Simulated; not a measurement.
## TiGeSb: strain energy, fitted

TiGeSb, P4/nmm, a = 3.674 Å, c = 8.146 Å. The structure is a COD entry; whether it is the stable form wasn't checked. The program: PBEsol, PAW, 420 eV, Γ-centred 10×10×6 mesh on 6 atoms, Gaussian smearing 0.10 eV; no spin polarisation. Series: uniaxial strain along c, with a, b and atoms relaxed; x is the strain in per cent. y is the free energy over the unstrained cell, V0 = 18.329 Å³/atom.

```
x (%) y (meV/atom)
 -6.0             ?
 -4.0         20.31
 -2.0          4.85
  0.0          0.00
  2.0          4.50
  4.0         17.13
  6.0         36.73
```

**Question.** Fit y = c2 x² + c3 x³ to the other rows, turn c2 into a modulus, and predict the missing energy.

**Answer.** Least squares on the rows shown. y = 1.1697 x² − 0.024888 x³. In eV per unit strain² c2 is 11.70; this is Young's modulus along the axis (E = ½ Y V0 ε²): 2 × 11.70 × 160.2 / (18.329) = 204 GPa. At x = -6.0 the fit asked for gives 47.49 meV/atom. The run gave 47.26 meV/atom, so the fit is 0.23 meV/atom too high, 0.49 % of the span of the series, against an rms of 0.02 meV/atom on the fitted rows. The row lies outside the fitted range. With a term in x⁴ added, a fit to the same known rows predicts 47.45 meV/atom, no real gain.

Wall-clock times with 6 atoms in the input, where recorded: PBEsol single point, 31 s on one thread of Arm Neoverse V1; PBEsol cell relaxation (6 runs), 2.2 to 2.6 min each on one thread of Arm Neoverse V2. Each time covers all that its run computed. The hosts were shared, so the times are rough. The program was a development build.
